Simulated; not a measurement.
HfRu:

```
Hf Ru
1.0
     3.23300    0.00000    0.00000
     0.00000    3.23300    0.00000
     0.00000    0.00000    3.23300
Hf Ru
1 1
Direct
  0.00000 0.00000 0.00000
  0.50000 0.50000 0.50000
```

```yaml
Program: an electronic-structure code
Task: relaxation of cell and atoms
Functional: PBEsol
Potentials_or_basis: built-in PAW
Cutoff: "420 eV (not typed: the program's choice for these potentials)"
k_mesh: 8 × 8 × 8
Occupations: fermi-dirac, width 0.05 eV
Spin: no spin polarisation
```

At the start: volume 16.90 Å³/atom.

Problem. How do energy, volume and symmetry change on relaxing?

Solution. It ends after 4 steps and the volume is 16.52 Å³/atom (-2.2 %); space group Pm-3m (No. 221, to 0.05 Å).

Step by step:
| step | energy change (eV) | largest force (eV/Å) | volume (Å³) |
| --- | --- | --- | --- |
| 1 | 0.0000 | 0.0000 | 33.79 |
| 2 | -0.0111 | 0.0000 | 33.09 |
| 3 | -0.0112 | 0.0000 | 33.04 |
| 4 | -0.0109 | 0.0000 | 33.04 |

Final structure:
```cif
data_structure
_symmetry_space_group_name_H-M 'P 1'
_symmetry_Int_Tables_number 1
_cell_length_a 3.2089
_cell_length_b 3.2089
_cell_length_c 3.2089
_cell_angle_alpha 90.000
_cell_angle_beta 90.000
_cell_angle_gamma 90.000
_cell_volume 33.04
loop_
_atom_site_label
_atom_site_type_symbol
_atom_site_fract_x
_atom_site_fract_y
_atom_site_fract_z
_atom_site_occupancy
Hf1 Hf 0.00000 0.00000 0.00000 1
Ru1 Ru 0.50000 0.50000 0.50000 1
```

Caveat: the plane-wave basis is chosen anew once the cell has moved, so the energies of steps on either side of that aren't comparable; the PAW data sets come from PBE, with cores solved anew for the run's functional, which leaves a small shift of forces and pressure.

The PBEsol cell relaxation behind this (2 atoms in its input) took 4.9 s of wall time on 2 threads of Arm Neoverse V2, with a peak memory of 0.34 GiB. The command was `dft run input.yaml --threads 2 --pin off --max-ram 5632MiB --backend cpu --events-out ev --progress --plain --runs-dir out`. The host was shared, and the program was a development build.
